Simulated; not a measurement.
# ScAs: what changed settings do, part 2 of 2

Aim: change settings of a sound input for ScAs at random, sound and unsound, see how each run ends, and step back from each failure until it runs.

DFT PBE, scalar-relativistic, plane waves, PAW for the reference; the trials change it, as their inputs show. Earlier steps stand in the parts before.

These settings were drawn at random to show what each does; none of the numbers is a converged property of the crystal.

The input of step 2, to which the differences refer:

```yaml
crystal:
  lattice:
    - [0.0, 2.7411273886, 2.7411273886]
    - [2.7411273886, 0.0, 2.7411273886]
    - [2.7411273886, 2.7411273886, 0.0]
  atoms:
    - { symbol: Sc, position: [0.0, 0.0, 0.0] }
    - { symbol: As, position: [0.5, 0.5, 0.5] }
basis:
  ecutwfc: 420
kpoints:
  mp_grid: { grid: [8, 8, 8] }
hamiltonian:
  xc: pbe
scf:
  occupations: { method: gaussian, width: 0.1 }
output:
  forces: true
  stress: true
  eigenvalues: true
```

## Step 8: Trial 5

Edit input.yaml of step 2 so:

```diff
@@ -9,3 +9,3 @@
 basis:
-  ecutwfc: 420
+  ecutwfc: "31 Ry"
 kpoints:
@@ -16,2 +16,3 @@
   occupations: { method: gaussian, width: 0.1 }
+  convergence: { dr2_threshold: "1e-5 eV" }
 output:
```

Started as:

```bash
$ dft run input.yaml --threads 1 --pin off --max-ram 1331MiB --backend cpu --events-out ev --progress --plain --runs-dir out
```

Standard output, cut to the lines that bear on the results:

```text
Warning: scf.convergence.dr2_threshold = 1e-5 eV is looser than this run's default, which is 1e-7 eV or tighter. The error in the forces grows as the threshold's square root, so leave the key out unless less accurate forces are enough
Warning: output.stress: scf.convergence.dr2_threshold = 1e-5 eV is looser than the 2e-10 eV advised for a printed stress (1e-10 eV for each atom of the cell: 2). What an SCF threshold leaves in a stress goes as its square root, and in the free energy as the threshold itself, and one [...]
Warning: RAYON_NUM_THREADS=1 ignored (pool sized by the plan → 1); use --threads N
[...]
Pseudopotentials: kind: paw
Pseudopotential: Sc, paw, valence charge 11, recommended cutoff 420 eV (normal), Sc.paw
Pseudopotential: As, paw, valence charge 15, recommended cutoff 420 eV (normal), As.paw
Functional definition: PBE
[...]
Crystal: 2 atoms, lattice volume = 41.192 Å³
Basis set: ecut = 421.77648681281397 eV, 869 PW (Γ), exchange–correlation on 54×54×54 points (8 copies of the dense FFT grid, shifted against one another)
Bands: 17, of which v1, the nominal top of the filled ones, is band 13 counted from 1 (12 counted from 0)
Symmetry: 48 space group operations
Space group: Fm-3m (ITA 225), of the structure as read, at distance tolerance 3.5e-5 Å
k-points: 29 of 512
[...]
SCF iter   1: F=—  HF=-6994.708795 eV  |F-HF|=—  |Δ(HF+E_count)|=         —  Δρ=8.01e-4  dr2=2.52e-4  ethr=1.77e-3  ⟨swp⟩=4.8  Hψ=2039  notcnv=0
[...]
SCF iter   6: F=-6994.708424 eV  HF=-6994.708424 eV  |F-HF|=6.37e-12  |Δ(HF+E_count)|=  8.34e-10  Δρ=2.72e-7  dr2=1.16e-11  ethr=4.48e-12  ⟨swp⟩=1.1  Hψ=1461  notcnv=0
[...]
SCF converged after 6 iterations
Free energy (F): -6994.708424 eV
[...]
E sigma→0 (E₀):  -6994.707612 eV
Entropy (-TS):   -0.001625 eV (-0.812 meV/atom)
Fermi energy:    10.911471 eV
[...]
--- Forces (eV/Å), atoms counted from 1 ---
  atom   1  Sc    -0.00000000     0.00000000    -0.00000000
  atom   2  As     0.00000000    -0.00000000    -0.00000000
[...]
--- Stress (GPa, compression-positive) ---
        0.098530      -0.000000      -0.000000
       -0.000000       0.098530       0.000000
        0.000000       0.000000       0.098530
  P = ⅓ Tr σ = 0.0985 GPa (0.985 kbar)
--- Band table (eV; the first three rows and the last of 29) ---
  k-point 0: bands = ["-38.6612", "-23.6724", "-23.6724", "-23.6565", "-23.6565", "-23.6565", "-17.2570", "-17.2570", "-17.2570", "-0.6518", "11.8528", "11.8528", "11.8528", "11.9446", "11.9446", "11.9446", "12.3556"]
[...]
```

It took 2.8 s on 1 thread of an x86-64 CPU, shared host; peak memory 0.33 GiB.

The run converges in 6 SCF iterations on 29 irreducible k-points: energy 0.01 meV per atom below the reference, pressure 0.10 GPa, no gap on the mesh. It warns that the SCF threshold is loose for the forces; that the typed SCF threshold is loose for the stress.

## Step 9: Trial 6

Edit input.yaml of step 2 so:

```diff
@@ -13,5 +13,8 @@
 hamiltonian:
-  xc: pbe
+  xc: blyp
 scf:
   occupations: { method: gaussian, width: 0.1 }
+  mixing: { beta: 0.15 }
+  max_iter: 30
+  convergence: { dr2_threshold: "1e-10 eV" }
 output:
```

Started as:

```bash
$ dft run input.yaml --threads 1 --pin off --max-ram 1331MiB --backend cpu --events-out ev --progress --plain --runs-dir out
```

Standard output, cut to the lines that bear on the results:

```text
Warning: RAYON_NUM_THREADS=1 ignored (pool sized by the plan → 1); use --threads N
[...]
Pseudopotentials: kind: paw
Pseudopotential: Sc, paw, valence charge 11, recommended cutoff 420 eV (normal), Sc.paw
Pseudopotential: As, paw, valence charge 15, recommended cutoff 420 eV (normal), As.paw
Functional definition: BLYP
[...]
Crystal: 2 atoms, lattice volume = 41.192 Å³
Basis set: ecut = 420 eV, 821 PW (Γ), exchange–correlation on 54×54×54 points (8 copies of the dense FFT grid, shifted against one another)
Bands: 17, of which v1, the nominal top of the filled ones, is band 13 counted from 1 (12 counted from 0)
Symmetry: 48 space group operations
Space group: Fm-3m (ITA 225), of the structure as read, at distance tolerance 3.5e-5 Å
k-points: 29 of 512
[...]
SCF iter   1: F=—  HF=-7011.334666 eV  |F-HF|=—  |Δ(HF+E_count)|=         —  Δρ=8.50e-3  dr2=3.91e-2  ethr=1.77e-3  ⟨swp⟩=4.8  Hψ=2041  notcnv=0
[...]
the search or the solves at the SCF's close seem to have found levels that the self-consistency loop had missed (the run counts 1). By its estimate they hold under 1e-12 electrons; where the run keeps them, the occupations were computed again with them
[...]
SCF converged after 8 iterations
Free energy (F): -7011.320660 eV
[...]
E sigma→0 (E₀):  -7011.319933 eV
Entropy (-TS):   -0.001454 eV (-0.727 meV/atom)
Fermi energy:    11.326661 eV
[...]
--- Forces (eV/Å), atoms counted from 1 ---
  atom   1  Sc    -0.00000000    -0.00000000    -0.00000000
  atom   2  As     0.00000000    -0.00000000    -0.00000000
[...]
--- Stress (GPa, compression-positive) ---
        3.819289       0.000000       0.000000
       -0.000000       3.819289       0.000000
        0.000000       0.000000       3.819289
  P = ⅓ Tr σ = 3.8193 GPa (38.193 kbar)
--- Band table (eV; the first three rows and the last of 29) ---
  k-point 0: bands = ["-38.2510", "-23.1921", "-23.1921", "-23.1760", "-23.1760", "-23.1760", "-16.9175", "-16.9175", "-16.9175", "-0.2295", "12.2270", "12.2270", "12.2270", "12.3621", "12.3621", "12.3621", "12.6955"]
[...]
```

It took 3.4 s on 1 thread of an x86-64 CPU, shared host; peak memory 0.34 GiB.

The run converges in 8 SCF iterations on 29 irreducible k-points: pressure 3.82 GPa, no gap on the mesh.

## Step 10: The trials side by side

The summary covers parts 1 to 2.

| trial | keys drawn | first outcome | set back | last run, energy against the reference (per atom) | its CPU time |
| --- | --- | --- | --- | --- | --- |
| 1 | the wavefunction cutoff, the k-points, the spin settings | converged | none | 14.6 meV | 5.8 s |
| 2 | the SCF limits, the k-points, the mixing | converged | none | 15.7 meV | 3.5 s |
| 3 | the k-points, the mixing | converged | none | 766 meV | 3.9 s |
| 4 | the density cutoff, the spin settings, the task | refused | the task | 0.00 meV | 9.3 s |
| 5 | the wavefunction cutoff, the SCF limits | converged | none | -0.01 meV | 2.8 s |
| 6 | the SCF limits, the mixing, the functional | converged | none | n/a | 3.4 s |

Of the 6 drawn inputs in this table 5 converged at once. Energies (at zero smearing) are compared only where functional, U, dispersion, potentials, charge, fields and number of atoms are the reference's. These settings were drawn at random to show what each does; none of the numbers is a converged property of the crystal.
